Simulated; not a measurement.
## GaAs: pressure against volume

GaAs, P6_3mc, a = 4.049 Å, c = 6.673 Å. This isn't the usual stable structure of the compound. The program: PBE, PAW, 420 eV, Γ-centred 12×12×6 mesh on 4 atoms, Gaussian smearing 0.02 eV; no spin polarisation. Shape and atoms are relaxed at each volume; pressure is positive in compression.

```tsv
V (Å³/atom)	P (GPa)
20.845	?
21.556	7.18
22.267	4.38
22.977	2.02
23.688	0.03
24.399	-1.62
25.109	-3.03
26.057	-4.57
```

Take V0 = 23.688 Å³/atom, count pressures from its P0 = 0.03 GPa, fit the third-order Birch–Murnaghan form to the other rows, and predict the missing pressure.

With the Eulerian strain f = ½[(V0/V)^(2/3) − 1] and y = (P − P0)/[3f(1 + 2f)^(5/2)], the form is the line y = B0 + 1.5 B0 (B0′ − 4) f. Rows (f, y): 0.03245, 62.8; 0.02105, 62.1; 0.01026, 61.5; -0.00976, 59.2; -0.01905, 59.0; -0.03078, 58.4. Means f = 0.0006950, y = 60.500; Σ(Δf)² = 0.003004, ΣΔfΔy = 0.2245; the slope is their ratio. y = 60.45 + 74.72 f GPa, so B0 = 60.5 GPa and B0′ = 4 + 2 × (74.72)/(3 × 60.45) = 4.82. At V = 20.845, f = 0.04449, y = 63.77 and P = 10.56 GPa. The run gave 10.50 GPa, so the fit is 0.06 GPa too high, a small miss on the scale of the series.

Wall time of the runs with 4 atoms in the input, where recorded: PBE fixed-volume relaxation (7 runs), 46 to 79 s each; PBE cell relaxation, 1.7 min. They ran on one thread of Arm Neoverse V1. The times give a sense of scale, and aren't a controlled comparison. The hosts were shared, so the times are rough. The program was a development build.
